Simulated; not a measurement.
**All-electron DFT: LiCdBO3**

System: LiCdBO3 from a database crystal structure, strained and with its atoms moved at random.

All-electron LAPW; functional PBE; scalar relativity, no spin–orbit coupling, point nuclei. Coarse mesh: 2×2×2 (shift 0.5, 0.5, 0.5 mesh steps), σ = 0.15 eV (Fermi–Dirac). For a metal, stress, forces and moments on so few k-points can be far from the converged ones. Spin-restricted.

Extended XYZ with forces in eV/Å (energy in eV, pressure in GPa):

```xyz
12
Lattice="-4.0159 4.1808 2.5538 4.0287 -4.3425 2.5654 1.9571 4.3940 -2.5868" Properties=species:S:1:pos:R:3:forces:R:3 pbc="T T T" free_energy=-318538.0668 pressure=4.87
B     4.4882    1.3893    2.3738   -0.1331   -0.7544    2.9868
B    -3.0979    3.8939    3.2984    0.0369    0.7562   -2.1164
O    -0.6681    2.0777    3.2345    0.2662    0.1971    0.7753
O     2.0173    3.2184    2.3999    0.8303    0.5808    0.6273
O     4.4071    1.7468    1.1398   -0.3184    0.8976   -4.1164
O    -3.0441    3.5631    4.5867    0.1700   -0.3375    1.0590
Li    2.5363    2.4401    0.8099    0.0943    0.0103   -0.2638
Li   -1.1751    2.8562    4.8698    0.0436   -0.0385    0.2054
Cd    1.4072    1.1978    3.2650    0.0867    0.1003   -0.1762
Cd   -0.0346    4.1289    2.3760   -0.1316   -0.1059    0.4192
O    -2.2737    4.9712    2.7529   -1.0889   -1.3417    0.9350
O     3.6903    0.3494    2.8934    0.1439    0.0355   -0.3351
```

Stress tensor (GPa, compression positive):
```
 3.01 -3.17  2.28
-3.17 -2.06 -0.51
 2.28 -0.51 13.66
```
